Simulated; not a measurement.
# Two runs on Nb

The cell is COD entry 1534903, as deposited and not checked against the literature; nothing was relaxed. The listed cell was then made from it by scaling, straining or moving an atom.

First run: DFT, PBE, PAW with the program's default frozen-core files, scalar-relativistic.

Command: `dft run input.yaml --threads 1 --pin off --max-ram 2048MiB --backend cpu --events-out ev --progress --plain --runs-dir out` The run took 5.6 s on 1 thread of Arm Neoverse V1 (shared host), peak memory 0.37 GiB.

```yaml
crystal:
  lattice:
    - [-0.010575, 2.115, 2.115]
    - [2.115, -0.010575, 2.115]
    - [2.104425, 2.104425, 0.0]
  atoms:
    - { symbol: Nb, position: [0.0, 0.0, 0.0] }
kpoints:
  mp_grid: { grid: [13, 13, 13] }
scf:
  occupations: { method: fermi_dirac, width: 0.08 }
hamiltonian:
  xc: pbe
  pseudopotentials: { kind: paw }
output:
  forces: true
  stress: true
  eigenvalues: true
  efg: { contact_densities: true }
```

Result: converged; pressure -1.11 GPa; 6 SCF iterations.

The input is then changed:

```diff
@@ -7,10 +7,11 @@
     - { symbol: Nb, position: [0.0, 0.0, 0.0] }
 kpoints:
-  mp_grid: { grid: [13, 13, 13] }
+  mp_grid: { grid: [13, 13, 13], shift: [0.5, 0.5, 0.5] }
 scf:
   occupations: { method: fermi_dirac, width: 0.08 }
+  convergence: { dr2_threshold: 0.0001 }
 hamiltonian:
   xc: pbe
-  pseudopotentials: { kind: paw }
+  pseudopotentials: { kind: paw, source: jth }
 output:
   forces: true
```

(1) Predict the outcome of the changed run.

Results:

(1) It converged; pressure -1.38 GPa; 5 SCF iterations.
